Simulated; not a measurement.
**LiVO₂: relaxation of cell and atoms**

All numbers below come from an electronic-structure code, DFT, PBE, all-electron LAPW, scalar-relativistic.

Command: `dft run input.yaml --threads 1 --pin off --max-ram 6144MiB --backend cpu --events-out ev --progress --plain --runs-dir out` The run took about 890 s on 1 thread of a shared machine.

```yaml
crystal:
  lattice:
    - [1.41865, 0.8190579594, 4.9244666667]
    - [-1.41865, 0.8190579594, 4.9244666667]
    - [0.0, -1.6381159188, 4.9244666667]
  atoms:
    - { symbol: Li, position: [0.0, 0.0, 0.0] }
    - { symbol: V, position: [0.5, 0.5, 0.5], spin: 1.5 }
    - { symbol: O, position: [0.2418, 0.2418, 0.2418] }
    - { symbol: O, position: [0.7582, 0.7582, 0.7582] }
magnetization:
  spin_polarized: true
kpoints:
  mp_grid: { grid: [13, 13, 13] }
scf:
  occupations: { method: fermi_dirac, width: 0.05 }
hamiltonian:
  xc: pbe
  pseudopotentials: { kind: all_electron, lapw: { basis_error: 0.001 } }
output:
  forces: true
  stress: true
relax:
  f_tol: 0.005
  max_steps: 80
  cell: {}
```

Semilocal functionals without U often leave such compounds metallic or with too small a gap, and the real magnetic order may differ.

The run is spin-polarised from parallel moments and ends with 1.95 μB in the cell; other orders may lie lower.

The cell comes from COD entry 1529719, which wasn't checked; take it as a given geometry.

Each frame lists the cell vectors (Å), then Cartesian positions (Å) and forces (eV/Å). Free energies count from the first step, -30137.3730 eV.

The walk took 13 evaluations in all; steps that aren't listed are left out.

Step 1: E = 0.0 meV, P = 10.88 GPa

```
cell 1.4186 0.8191 4.9245 -1.4186 0.8191 4.9245 0.0000 -1.6381 4.9245
Li    0.0000    0.0000    0.0000     0.000   0.000   0.000
V     0.0000    0.0000    7.3867     0.000   0.000   0.000
O     0.0000    0.0000    3.5722     0.000   0.000   1.397
O     0.0000    0.0000   11.2012     0.000   0.000  -1.397
```

Step 2: E = -85.3 meV, P = 4.24 GPa

```
cell 1.4249 0.8227 4.9483 -1.4249 0.8227 4.9483 0.0000 -1.6453 4.9483
Li    0.0000    0.0000    0.0000     0.000   0.000   0.000
V     0.0000    0.0000    7.4225     0.000   0.000   0.000
O     0.0000    0.0000    3.6226     0.000   0.000   0.526
O     0.0000    0.0000   11.2223     0.000   0.000  -0.526
```

Step 3: E = -100.6 meV, P = 0.40 GPa

```
cell 1.4288 0.8249 4.9681 -1.4288 0.8249 4.9681 0.0000 -1.6499 4.9681
Li    0.0000    0.0000    0.0000     0.000   0.000   0.000
V     0.0000    0.0000    7.4521     0.000   0.000   0.000
O     0.0000    0.0000    3.6567     0.000   0.000   0.017
O     0.0000    0.0000   11.2476     0.000   0.000  -0.017
```

Step 4: E = -100.9 meV, P = 0.33 GPa

```
cell 1.4307 0.8260 4.9626 -1.4307 0.8260 4.9626 0.0000 -1.6521 4.9626
Li    0.0000    0.0000    0.0000     0.000   0.000   0.000
V     0.0000    0.0000    7.4439     0.000   0.000   0.000
O     0.0000    0.0000    3.6531     0.000   0.000  -0.013
O     0.0000    0.0000   11.2347     0.000   0.000   0.013
```

Step 5: E = -47.7 meV, P = -5.71 GPa, step rejected

```
cell 1.4884 0.8593 4.7988 -1.4884 0.8593 4.7988 0.0000 -1.7187 4.7988
Li    0.0000    0.0000    0.0000     0.000   0.000   0.000
V     0.0000    0.0000    7.1982     0.000   0.000   0.000
O     0.0000    0.0000    3.5335     0.000   0.000  -0.472
O     0.0000    0.0000   10.8629     0.000   0.000   0.472
```

Step 6: E = -101.5 meV, P = 0.30 GPa

```
cell 1.4341 0.8280 4.9560 -1.4341 0.8280 4.9560 0.0000 -1.6559 4.9560
Li    0.0000    0.0000    0.0000     0.000   0.000   0.000
V     0.0000    0.0000    7.4340     0.000   0.000   0.000
O     0.0000    0.0000    3.6475     0.000   0.000  -0.046
O     0.0000    0.0000   11.2205     0.000   0.000   0.046
```

Step 7: E = -102.6 meV, P = 0.23 GPa

```
cell 1.4385 0.8305 4.9454 -1.4385 0.8305 4.9454 0.0000 -1.6611 4.9454
Li    0.0000    0.0000    0.0000     0.000   0.000   0.000
V     0.0000    0.0000    7.4181     0.000   0.000   0.000
O     0.0000    0.0000    3.6385     0.000   0.000  -0.078
O     0.0000    0.0000   11.1978     0.000   0.000   0.078
```

Step 8:

```
cell 1.4431 0.8331 4.9350 -1.4431 0.8331 4.9350 0.0000 -1.6663 4.9350
Li    0.0000    0.0000    0.0000
V     0.0000    0.0000    7.4026
O     0.0000    0.0000    3.6292
O     0.0000    0.0000   11.1759
```

Step 9: E = -101.1 meV, P = -1.69 GPa, step rejected

```
cell 1.4614 0.8438 4.9017 -1.4614 0.8438 4.9017 0.0000 -1.6875 4.9017
Li    0.0000    0.0000    0.0000     0.000   0.000   0.000
V     0.0000    0.0000    7.3525     0.000   0.000   0.000
O     0.0000    0.0000    3.5941     0.000   0.000  -0.097
O     0.0000    0.0000   11.1109     0.000   0.000   0.097
```

Step 10: E = -104.6 meV, P = -0.81 GPa

```
cell 1.4518 0.8382 4.9402 -1.4518 0.8382 4.9402 0.0000 -1.6764 4.9402
Li    0.0000    0.0000    0.0000     0.000   0.000   0.000
V     0.0000    0.0000    7.4103     0.000   0.000   0.000
O     0.0000    0.0000    3.6223     0.000   0.000  -0.052
O     0.0000    0.0000   11.1984     0.000   0.000   0.052
```

Step 11: E = -105.0 meV, P = 0.25 GPa

```
cell 1.4497 0.8370 4.9242 -1.4497 0.8370 4.9242 0.0000 -1.6740 4.9242
Li    0.0000    0.0000    0.0000     0.000   0.000   0.000
V     0.0000    0.0000    7.3863     0.000   0.000   0.000
O     0.0000    0.0000    3.6103     0.000   0.000   0.022
O     0.0000    0.0000   11.1624     0.000   0.000  -0.022
```

Problem. Give the energy and forces of step 8.

Solution. E = -103.6 meV, P = 0.06 GPa
```
Li    0.0000    0.0000    0.0000     0.000   0.000   0.000
V     0.0000    0.0000    7.4026     0.000   0.000   0.000
O     0.0000    0.0000    3.6292     0.000   0.000  -0.099
O     0.0000    0.0000   11.1759     0.000   0.000   0.099
```

Problem. How does the relaxation end?

Solution. It converges, with a = 2.900 Å, b = 2.900 Å, c = 14.786 Å, α = 90.00°, β = 90.00°, γ = 120.00° (conventional cell, space group R-3m). The last solve (on a basis chosen afresh for the final cell, so its energy is not quite comparable) gives E = -105.1 meV, P = -0.01 GPa:
```
cell 1.4500 0.8371 4.9287 -1.4500 0.8371 4.9287 0.0000 -1.6743 4.9287
Li    0.0000    0.0000    0.0000     0.000   0.000   0.000
V     0.0000    0.0000    7.3931     0.000   0.000   0.000
O     0.0000    0.0000    3.6140     0.000   0.000   0.001
O     0.0000    0.0000   11.1723     0.000   0.000  -0.001
```
